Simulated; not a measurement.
## RbCdF$_{3}$: computed properties

Theory: DFT PBE, scalar-relativistic, plane waves, PAW.

Plane waves to 420 eV, a k mesh through Γ of 6×6×6 on the computed 5-atom cell and Gaussian smearing (0.02 eV); no spin polarisation.

The structure is relaxed at this level of theory with its symmetry kept. Whether it is the stable form of this composition wasn't checked.

```
CELL_PARAMETERS angstrom
4.49290 0.00000 0.00000
0.00000 4.49290 0.00000
0.00000 0.00000 4.49290
ATOMIC_POSITIONS crystal
Rb 0.00000 0.00000 0.00000
Cd 0.50000 0.50000 0.50000
F 0.00000 0.50000 0.50000
F 0.50000 0.00000 0.50000
F 0.50000 0.50000 0.00000
```

| Item | Value |
| --- | --- |
| Space group | Pm-3m (No. 221) |
| Volume per atom | 122.4 bohr³ |
| Formation energy from the elements' standard states (uncorrected) | -2.438 eV/atom |
| Kohn–Sham band gap | 3.16 eV |
| Löwdin character of the top 1 eV of the valence band | F 2p 81 %, Cd 4d 17 % |
| Löwdin character of the lowest 1 eV of the conduction band | Cd 5s 46 %, Rb 5s 30 %, F 2s 13 %, F 2p 7 % |
| Bader charges (e) | Rb (1 in the cell) 0.90, Cd (1 in the cell) 1.44, F (3 in the cell) -0.78 |

Symmetry holds off the tilts and polar distortions that many cubic perovskites undergo.

Cost: 1 run of about 0.67 core-minutes, on Arm Neoverse V1 (shared hosts).